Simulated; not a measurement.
## Does relaxation matter for the field gradients of Sr3B2S6?

Start: a structure deposited in the COD, atoms as given.

Space group C2/c (No. 15); a = 10.1870, b = 6.6100, c = 15.4110 Å, β = 102.24°.

| site | Wyckoff | site symmetry | x | y | z |
| --- | --- | --- | --- | --- | --- |
| Sr1 | 8f | 1 | 0.3371 | 0.0156 | 0.4133 |
| Sr5 | 4e | 2 | 0.5000 | 0.5222 | 0.2500 |
| B | 8f | 1 | 0.6387 | 0.1060 | 0.3650 |
| S11 | 8f | 1 | 0.5749 | 0.2990 | 0.4302 |
| S15 | 8f | 1 | 0.6106 | 0.8410 | 0.3925 |
| S19 | 8f | 1 | 0.7222 | 0.1947 | 0.2793 |

One atom of each set is listed; the run and its k-mesh use a cell of 22 atoms with edges of 6.07, 6.07, 15.41 Å.

Level of theory: DFT, PBE, plane waves and PAW, scalar-relativistic, 420 eV cutoff, Γ-centred 5×5×2 k-points, Fermi–Dirac smearing 0.02 eV.

The largest force at the start is 0.29 eV/Å. Relaxing the ions at fixed cell moves them by 0.018 Å at most (atom 6, Sr) and 0.012 Å rms.

```
site  moved (Å)  first shell before   first shell after  V_zz before (10²¹ V/m²)  η before
 Sr1      0.009  8 S at 3.02–3.17 Å  8 S at 3.01–3.16 Å                    -2.15      0.74
 Sr5      0.018  8 S at 3.08–3.17 Å  8 S at 3.08–3.17 Å                     0.81      0.22
   B      0.018  3 S at 1.81–1.84 Å  3 S at 1.82–1.84 Å                     2.45      0.08
 S11      0.005       1 B at 1.83 Å       1 B at 1.84 Å                     7.28      0.99
 S15      0.009       1 B at 1.84 Å       1 B at 1.83 Å                     8.35      0.91
 S19      0.007       1 B at 1.81 Å       1 B at 1.82 Å                    -9.04      0.81
```

**Question.** How do the gradients change?

**Answer.** 

```
site  V_zz after  η after  change of V_zz
 Sr1       -2.21     0.71           -0.06
 Sr5        0.68     0.51           -0.13
   B        2.45     0.05            0.00
 S11        7.58     0.93           +0.30
 S15        8.18     0.95           -0.17
 S19       -9.06     0.82           -0.02
```

The largest change of V_zz is on S11, from 7.28 to 7.58. In per cent, |V_zz| changes by -16 to +3 on Sr, 0 on B, -2 to +4 on S (all sites that start above 0.5). Where |V_zz| stays above 0.1, η moves most on Sr5, from 0.22 to 0.51.

Without spin–orbit coupling (the program notes it for Sr) the gradients can shift by some per cent, and by up to a factor of two, as the program warns.

Timing: of two timed runs behind this (inputs of 22 atoms), the shorter needed 56 s of wall time and the longer 2.5 min, on one thread of AMD EPYC 7R13 (Zen 3). Launch command: `dft run input.yaml --threads 1 --pin off --max-ram 3072MiB --backend cpu --events-out ev --progress --plain --runs-dir out`. The hosts were shared, and the program was a development build.
